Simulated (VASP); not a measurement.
BeNi: single point with PBE

Crystal: BeNi.

```
Be Ni
1.0
     2.61111    0.00000    0.00000
     0.00000    2.61111    0.00000
     0.00000    0.00000    2.61111
Be Ni
1 1
Direct
  0.00000 0.00000 0.00000
  0.50000 0.50000 0.50000
```

The cell comes from a database or a generator and needn't be the stable form of this composition.

```yaml
Program: VASP 6.6.1
Task: single point
Functional: PBE
Potentials_or_basis: VASP PAW PBE potentials, release 64 (Be, Ni)
Cutoff: 520 eV
k_mesh: 16 × 16 × 16
Occupations: gaussian, width 0.1 eV
Spin: no spin polarisation
```

```yaml
Pressure: 0.1 GPa
Band_gap_on_the_k_mesh: none (metal or under the smearing width)
```

Levels at points of the mesh, in eV from the Fermi level:
| k point | band 2 | band 3 | band 4 | band 5 | band 6 | band 7 | band 8 | band 9 | band 10 | band 11 |
| --- | --- | --- | --- | --- | --- | --- | --- | --- | --- | --- |
| (0.00, 0.00, 0.00) | -3.50 | -3.50 | -1.31 | -1.31 | -1.31 | 6.88 | 6.88 | 6.88 | 14.11 | 14.11 |
| (0.50, 0.00, 0.00) | -4.90 | -3.09 | -2.30 | -2.30 | -1.22 | -0.01 | 11.47 | 11.47 | 14.90 | 16.59 |
| (0.50, 0.50, 0.00) | -3.20 | -2.06 | -2.06 | -1.92 | -1.92 | -0.73 | 4.86 | 5.75 | 11.82 | 19.10 |
| (0.50, 0.50, 0.50) | -4.53 | -4.53 | -0.69 | -0.69 | 5.67 | 5.67 | 5.67 | 5.98 | 5.98 | 5.98 |

Run time: 21 s on 1 thread of Intel(R) Xeon(R) Platinum 8488C (Sapphire Rapids), with other jobs on the host, peak memory 0.15 GiB.

Spin polarisation is off, so any magnetic state and its effect on volume and gap are missing.
